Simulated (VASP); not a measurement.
SnSb under changes of volume

One of the cells (42.222 Å³/atom); the others are scaled copies at fixed shape and fractional positions:

```xyz
2
Lattice="0.0000 3.4821 3.4821 3.4821 0.0000 3.4821 3.4821 3.4821 0.0000" Properties=species:S:1:pos:R:3 pbc="T T T"
Sb    1.7411    1.7411    1.7411
Sn    0.0000    0.0000    0.0000
```

Measurements of this composition are mostly on another form, of space group No. 166.

* Program: VASP 6.6.1
* Functional: PBE
* Potentials or basis: VASP PAW PBE potentials, release 64 (Sb, Sn_d)
* Cutoff: 520 eV
* k mesh: 7 × 7 × 7
* Occupations: fermi-dirac, width 0.05 eV
* Spin: no spin polarisation

```tsv
volume (Å³/atom)	energy over the lowest point (meV/atom)	pressure (GPa)
38.910	9.87	1.7
39.738	?	?
40.566	0.00	0.2
42.222	3.74	-0.9
43.050	9.84	-1.4
43.878	18.37	-1.9
```

Task: What does the run at 39.738 Å³/atom give?

Result: Energy over the lowest point 3.03 meV/atom; pressure 0.9 GPa.

Worked out: A Birch-Murnaghan fit of order 3 (a polynomial in V^(-2/3)) to the other rows has its minimum at 40.89 Å³/atom with B0 = V·E''(V) = 31 GPa and B' = 4.5. It gives 3.04 meV/atom at 39.738 Å³/atom, against the run's 3.03, and -dE/dV = 0.9 GPa, against 0.9.

Energies are extrapolated to zero smearing.

Time and hardware: 6 timed runs behind this (PBE equation of state; inputs of 2 atoms) took 26 to 45 s of wall time each (median 32 s), on one MPI rank of Intel Xeon Platinum 8259CL (Skylake/Cascade Lake). Launch command: `mpirun -np 1 vasp_std > vasp.out`. The hosts were shared with other jobs, which can slow a run.
